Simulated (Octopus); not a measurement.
Crystal: AlP.

```xyz
2
Lattice="0.0000 2.7255 2.7255 2.7255 0.0000 2.7255 2.7255 2.7255 0.0000" Properties=species:S:1:pos:R:3 pbc="T T T"
P     4.0882    4.0882    4.0882
Al    0.0000    0.0000    0.0000
```

| Property | Result |
| --- | --- |
| Program | Octopus 16.4 |
| Task | single point |
| Functional | PBE |
| Potentials or basis | pseudodojo_pbe (PseudoDojo 0.5, PBE) |
| Grid spacing | 0.184 Å |
| k mesh | 8 × 8 × 8 |
| Occupations | fermi-dirac, width 0.05 eV |
| Spin | no spin polarisation |

On this cell: largest force zero by symmetry; band gap on the k mesh 1.57 eV, indirect (least direct gap 3.33 eV).

The same run follows on a disturbed copy (atoms moved at random, drawn with an rms of 0.05 Å):

```
P Al
1.0
     0.00000    2.72550    2.72550
     2.72550    0.00000    2.72550
     2.72550    2.72550    0.00000
P Al
1 1
Direct
  0.76755 0.74862 0.73092
  0.00388 0.99124 0.99849
```

What does the disturbed cell give?

The energy moves by +11.2 meV/atom; largest force 0.704 eV/Å; band gap on the k mesh 1.39 eV, indirect (least direct gap 3.16 eV).

Forces on the atoms (eV/Å):
```
P    0.311  0.164 -0.609
Al  -0.311 -0.164  0.609
```

A k mesh can miss the band edges.

Of two timed runs behind this (PBE single point; inputs of 2 atoms), the shorter took 82 s of wall time and the longer 11 min, on one thread of Intel Xeon Platinum 8259CL (Skylake/Cascade Lake). Launch command: `OMP_NUM_THREADS=1 octopus > out.log`. The hosts were shared, so the times are rough.
